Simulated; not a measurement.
## CrSiTe3: the effect of fixed moment

CrSiTe3:

```
CELL_PARAMETERS angstrom
3.41526 1.97180 7.25768
-3.41526 1.97180 7.25768
0.00000 -3.94360 7.25768
ATOMIC_POSITIONS crystal
Te 0.43975 0.07765 0.72118
Te 0.07765 0.72118 0.43975
Te 0.72118 0.43975 0.07765
Te 0.27882 0.56025 0.92235
Te 0.92235 0.27882 0.56025
Te 0.56025 0.92235 0.27882
Cr 0.66619 0.66619 0.66619
Cr 0.33381 0.33381 0.33381
Si 0.05220 0.05220 0.05220
Si 0.94780 0.94780 0.94780
```

The cell is a database's computed one.

Alike in all runs:

| Quantity | Value |
| --- | --- |
| Program | unnamed code |
| Task | single point |
| Functional | PBEsol |
| Potentials or basis | built-in PAW |
| Cutoff | 420 eV (not typed: the program's choice for these potentials) |
| k mesh | 4 × 4 × 4 |
| Occupations | fermi-dirac, width 0.05 eV |

Question: One run gave: energy over the lowest run 179.0 meV/atom; pressure -3.8 GPa; largest force 0.57 eV/Å. Which fixed moment did it use?
A. 12
B. 0
C. 3
D. 9
E. 6

Answer: C.

| fixed moment | spin | starting moments | energy over the lowest run (meV/atom) | pressure (GPa) | largest force (eV/Å) |
| --- | --- | --- | --- | --- | --- |
| 0 | collinear spin, program default start | - | 282.1 | -4.7 | 0.59 |
| 1.5 | collinear spin, ferromagnetic start | [0.0, 0.0, 0.0, 0.0, 0.0, 0.0, 0.75, 0.75, 0.0, 0.0] μB | 249.4 | -4.2 | 0.58 |
| 3 | collinear spin, ferromagnetic start | [0.0, 0.0, 0.0, 0.0, 0.0, 0.0, 1.5, 1.5, 0.0, 0.0] μB | 179.0 | -3.8 | 0.57 |
| 4.5 | collinear spin, ferromagnetic start | [0.0, 0.0, 0.0, 0.0, 0.0, 0.0, 2.25, 2.25, 0.0, 0.0] μB | 77.1 | -2.9 | 0.50 |
| 6 | collinear spin, ferromagnetic start | [0.0, 0.0, 0.0, 0.0, 0.0, 0.0, 3.0, 3.0, 0.0, 0.0] μB | 0.0 | -2.0 | 0.33 |
| 7.5 | collinear spin, ferromagnetic start | [0.0, 0.0, 0.0, 0.0, 0.0, 0.0, 3.75, 3.75, 0.0, 0.0] μB | 91.3 | -1.5 | 0.21 |
| 9 | collinear spin, ferromagnetic start | [0.0, 0.0, 0.0, 0.0, 0.0, 0.0, 4.5, 4.5, 0.0, 0.0] μB | 217.3 | -0.7 | 0.54 |
| 12 | collinear spin, ferromagnetic start | [0.0, 0.0, 0.0, 0.0, 0.0, 0.0, 6.0, 6.0, 0.0, 0.0] μB | 541.0 | 1.5 | 1.01 |

Caveats: the total moment is fixed, so each spin has its own Fermi level; the PAW data sets come from PBE, with cores solved anew for the run's functional, which leaves a small shift of forces and pressure; the thresholds are loose for stress; forces of over 1 eV/Å show positions far from the minimum, so gaps and moduli don't describe the material at rest (some runs).

Run times: 8 timed runs behind this (PBEsol single point; inputs of 10 atoms) took 10 to 22 s of wall time each (median 20 s), on 4 threads of Arm Neoverse V1. Launch command: `dft run input.yaml --threads 4 --pin off --max-ram 11264MiB --backend cpu --events-out ev --progress --plain --runs-dir out`. The hosts were shared, so the times are rough. The program was a development build.
